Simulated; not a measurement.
Be₂C, DFT, LDA, all-electron LAPW, scalar-relativistic, run on 1 thread of Intel(R) Xeon(R) Platinum 8488C (Sapphire Rapids) on a shared host.

The cell comes from COD entry 9009053, which wasn't checked; take it as a given geometry. The listed cell was then made from it by scaling, straining or moving an atom.

Command: `dft run input.yaml --threads 1 --pin off --max-ram 4096MiB --backend cpu --events-out ev --progress --plain --runs-dir out`

```yaml
crystal:
  lattice:
    - [0.0, 2.165, 2.18665]
    - [2.165, 0.0, 2.18665]
    - [2.165, 2.165, 0.0]
  atoms:
    - { symbol: Be, position: [0.25, 0.25, 0.25] }
    - { symbol: Be, position: [0.75, 0.75, 0.75] }
    - { symbol: C, position: [0.0, 0.0, 0.0] }
kpoints:
  mp_grid: { grid: [14, 14, 14] }
  band_path:
    path:
      - [0.0, 0.0, 0.0]
      - [0.0, 0.5, 0.5]
      - [0.25, 0.75, 0.5]
      - [0.0, 0.5, 0.0]
      - [0.0, 0.0, 0.0]
      - [0.5, 0.5, 0.0]
      - [0.3725370062, 0.6274629938, 0.0]
      - [-0.3725370062, 0.3725370062, 0.0]
      - [0.0, 0.0, 0.0]
    npoints: 5
scf:
  occupations: { method: fermi_dirac, width: 0.08 }
hamiltonian:
  xc: lda
  pseudopotentials: { kind: all_electron, lapw: { basis_error: 0.0005 } }
output:
  forces: true
  stress: true
  eigenvalues: true
```

(1) How large is the problem that the program sets up?

(2) Estimate the wall time and the peak memory.

Answers

(1) 244 irreducible k-points, 259 plane waves at Γ, 11 bands.

(2) 14 s of wall time for 6 SCF iterations, with a peak of 0.5 GiB. Times on shared machines scatter by tens of per cent.
